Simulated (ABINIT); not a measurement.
SiRu:

```
Ru Si
1.0
     4.70860    0.00000    0.00000
     0.00000    4.70860    0.00000
     0.00000    0.00000    4.70860
Ru Si
4 4
Direct
  0.12941 0.12941 0.12941
  0.37059 0.87059 0.62941
  0.62941 0.37059 0.87059
  0.87059 0.62941 0.37059
  0.83758 0.83758 0.83758
  0.66242 0.16242 0.33758
  0.33758 0.66242 0.16242
  0.16242 0.33758 0.66242
```

The cell comes from a database or a generator and needn't be the stable form of this composition.

Base run:

| Item | Value |
| --- | --- |
| Program | ABINIT 10.8.3 (patched build) |
| Functional | PBEsol |
| Potentials or basis | JTH PAW PBE v2.0 |
| Cutoff | 408 eV |
| k mesh | 6 × 6 × 6 |
| Occupations | fermi-dirac, width 0.05 eV |
| Spin | no spin polarisation |

Its results: band gap on the k mesh 0.25 eV, indirect (least direct gap 0.32 eV); pressure -2.1 GPa; largest force 0.071 eV/Å.

Q: The run is repeated on the same cell with these changes: functional from PBEsol to LDA; potentials or basis from JTH PAW PBE v2.0 to JTH PAW LDA v2.0. What comes out?

A: Band gap on the k mesh 0.24 eV, indirect (least direct gap 0.31 eV); pressure -6.7 GPa; largest force 0.081 eV/Å.

Caveats: the PAW data sets were made with another functional, which shifts forces and pressure a little (some runs).

Not every run made on this cell is shown here.

Wall-clock times with 8 atoms in the input: LDA band structure, 7.3 min; PBEsol band structure, 10 min. They ran on one thread of Arm Neoverse V2. Launch command: `abinit run.abi > log 2>&1`. This isn't a like-for-like benchmark. The hosts were shared with other jobs.
